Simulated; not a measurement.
## BaReH9: do the settings matter for the field gradients?

This input was run with an electronic-structure code:

```yaml
crystal:
  lattice:
    - [5.2252422045, 0.0, 0.0]
    - [-2.6126211022, 4.52519249, 0.0]
    - [0.0, 0.0, 9.69046833]
  atoms:
    - { symbol: Ba, position: [0.0, 0.0, 0.5] }
    - { symbol: Ba, position: [0.0, 0.0, 0.0] }
    - { symbol: Re, position: [0.6666666667, 0.3333333333, 0.75] }
    - { symbol: Re, position: [0.3333333333, 0.6666666667, 0.25] }
    - { symbol: H, position: [0.533215675, 0.06643135, 0.87363993] }
    - { symbol: H, position: [0.93356865, 0.466784325, 0.87363993] }
    - { symbol: H, position: [0.533215675, 0.466784325, 0.87363993] }
    - { symbol: H, position: [0.466784325, 0.533215675, 0.37363993] }
    - { symbol: H, position: [0.29942863, 0.149714315, 0.75] }
    - { symbol: H, position: [0.149714315, 0.29942863, 0.25] }
    - { symbol: H, position: [0.149714315, 0.850285685, 0.25] }
    - { symbol: H, position: [0.850285685, 0.149714315, 0.75] }
    - { symbol: H, position: [0.850285685, 0.70057137, 0.75] }
    - { symbol: H, position: [0.70057137, 0.850285685, 0.25] }
    - { symbol: H, position: [0.93356865, 0.466784325, 0.62636007] }
    - { symbol: H, position: [0.466784325, 0.93356865, 0.12636007] }
    - { symbol: H, position: [0.466784325, 0.533215675, 0.12636007] }
    - { symbol: H, position: [0.533215675, 0.466784325, 0.62636007] }
    - { symbol: H, position: [0.533215675, 0.06643135, 0.62636007] }
    - { symbol: H, position: [0.06643135, 0.533215675, 0.37363993] }
    - { symbol: H, position: [0.466784325, 0.93356865, 0.37363993] }
    - { symbol: H, position: [0.06643135, 0.533215675, 0.12636007] }
kpoints:
  mp_grid: { grid: [6, 6, 3] }
scf:
  occupations: { method: fermi_dirac, width: 0.02 }
hamiltonian:
  xc: lda
  pseudopotentials: { kind: paw }
output:
  forces: true
  stress: true
  populations: true
  efg:
    quadrupole_moments_barn: { Ba: 0.236, Re: 2.18, H: 0.00285783 }
    contact_densities: true
```

```sh
dft run input.yaml --threads 1 --pin off --max-ram 2560MiB --backend cpu --events-out ev --progress --plain --runs-dir out
```

It converged. Of its output the block on the nuclei alone is shown, without the SCF iterations, energies, forces and stress (one atom of each set):

```
--- PAW observables at the nuclei: V_zz in 10²¹ V/m², potentials from the cell's mean, atoms counted from 1 ---
  atom   1  Ba V_zz =    -2.782915   η = 0.0000   by run symmetry: allowed   C_q = -15.8806 MHz
            electrostatic potential = -9619.745753 V   contact ρ = 2057489.209251 e/Å³
  atom   3  Re V_zz =    +3.991727   η = 0.0000   by run symmetry: allowed   C_q = +210.4126 MHz
            electrostatic potential = -15121.380876 V   contact ρ = 9507399.468925 e/Å³
  atom   5  H  V_zz =    +1.160272   η = 0.1577   by run symmetry: allowed   C_q = +0.0802 MHz
            electrostatic potential = -41.031003 V   contact ρ = 2.661969 e/Å³
  atom   9  H  V_zz =    +1.361334   η = 0.2125   by run symmetry: allowed   C_q = +0.0941 MHz
            electrostatic potential = -40.702629 V   contact ρ = 2.704762 e/Å³
```

Task: Can these gradients be trusted, and how do they compare with a run on standard settings?

Result: As results of these settings, within the limits told below. Against the standard input the change is `hamiltonian.xc`: pbe → lda. A site carries the number of its first atom; V_zz in 10²¹ V/m².

```
site  V_zz standard  η standard  V_zz here  η here
  Ba          -2.83        0.00      -2.78    0.00
  Re           3.80        0.00       3.99    0.00
  H5           1.19        0.16       1.16    0.16
  H9           1.39        0.21       1.36    0.21
```

The largest change of V_zz is on Re, from 3.80 to 3.99. In per cent, |V_zz| changes by -1 on Ba, +5 on Re, -2 on H (all sites that start above 0.5). SCF iterations: 7 and 8.

On the reference run: Spin–orbit coupling is left out, which by the program's warning shifts gradients at and beside heavy atoms such as Re by some per cent, and by up to a factor of two.

Cost: of two timed runs behind this (inputs of 22 atoms), the shorter took 18 s of wall time and the longer 21 s, on one thread of Intel Xeon Platinum 8259CL (Skylake/Cascade Lake). The hosts were shared with other jobs. The program was a development build.
